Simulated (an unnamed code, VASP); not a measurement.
One calculation of VH2, two programs

File POSCAR:

```
VH2
1.0
    0.0000000000      2.1355000000      2.1355000000
    2.1355000000      0.0000000000      2.1355000000
    2.1355000000      2.1355000000      0.0000000000
V H
1 2
Direct
    0.0000000000      0.0000000000      0.0000000000
    0.2500000000      0.2500000000      0.2500000000
    0.7500000000      0.7500000000      0.7500000000
```

INCAR.step1

```
SYSTEM = VH2
PREC = Accurate
ENCUT = 520
ISMEAR = 0
SIGMA = 0.1
LREAL = .FALSE.
LASPH = .TRUE.
NELM = 80
NBANDS = 14
GGA = PE
ALGO = Normal
EDIFF = 1E-4
LWAVE = .TRUE.
LCHARG = .FALSE.
```

INCAR.step2

```
SYSTEM = VH2
PREC = Accurate
ENCUT = 520
EDIFF = 1E-7
ISMEAR = 0
SIGMA = 0.1
LREAL = .FALSE.
LASPH = .TRUE.
NELM = 80
ALGO = Normal
ISIF = 2
LWAVE = .FALSE.
LCHARG = .FALSE.
METAGGA = R2SCAN
LMIXTAU = .TRUE.
NBANDS = 14
ISTART = 1
```

The input KPOINTS:

```
Automatic mesh
0
G
  16 16 16
  0 0 0
```

Input for the unnamed code:

```yaml
crystal:
  lattice:
    - [0.0, 2.1355, 2.1355]
    - [2.1355, 0.0, 2.1355]
    - [2.1355, 2.1355, 0.0]
  atoms:
    - { symbol: V, position: [0.0, 0.0, 0.0] }
    - { symbol: H, position: [0.25, 0.25, 0.25] }
    - { symbol: H, position: [0.75, 0.75, 0.75] }
basis:
  ecutwfc: 500
kpoints:
  mp_grid: { grid: [16, 16, 16] }
hamiltonian:
  xc: r2scan
scf:
  occupations: { method: gaussian, width: 0.1 }
  lower_state_search: "off"
output:
  forces: true
  stress: true
  eigenvalues: true
```

Alike in both runs: task single point; functional r2SCAN; k mesh 16 × 16 × 16; occupations gaussian, width 0.1 eV; no spin polarisation.

|  | VASP | unnamed code |
| --- | --- | --- |
| version | VASP 6.6.1 | unnamed code |
| potentials or method | VASP PAW PBE potentials, release 64 (V_sv, H) | scalar-relativistic, plane waves, PAW |
| plane-wave cutoff (eV) | 520 | 500 |
| valence electrons in the cell | 15 | 15 |

The unnamed code gave:

- gap on the k mesh at the Fermi level (eV): none
- pressure (GPa): -9.7

Task: Which values does VASP return?

Result: gap on the k mesh at the Fermi level (eV): none; pressure (GPa): -9.4.

A gap of «none» marks a metal or a gap that the smearing closes. The functional is the same, so the differences come from potentials, cutoffs and numerics.

Caveats: the PAW data sets were made with another functional, which shifts forces and pressure a little (VASP).

Cost of the runs:

|  | unnamed code | VASP |
| --- | --- | --- |
| wall time | 2.7 s | not given |
| run on | 1 thread | 1 core |
| processor | Intel Xeon Platinum 8581C (Emerald Rapids) | Intel Xeon 6975P-C (Granite Rapids) |
| launch command | `dft run input.yaml --threads 1 --pin off --max-ram 2560MiB --backend cpu --events-out ev --progress --plain --runs-dir out` | `mpirun -np 1 vasp_std > vasp.out` |

Each run was timed once on a shared host, so it is rough. A time includes anything else that the run computed. The unnamed code was a development build. These times show the scale of the cost.
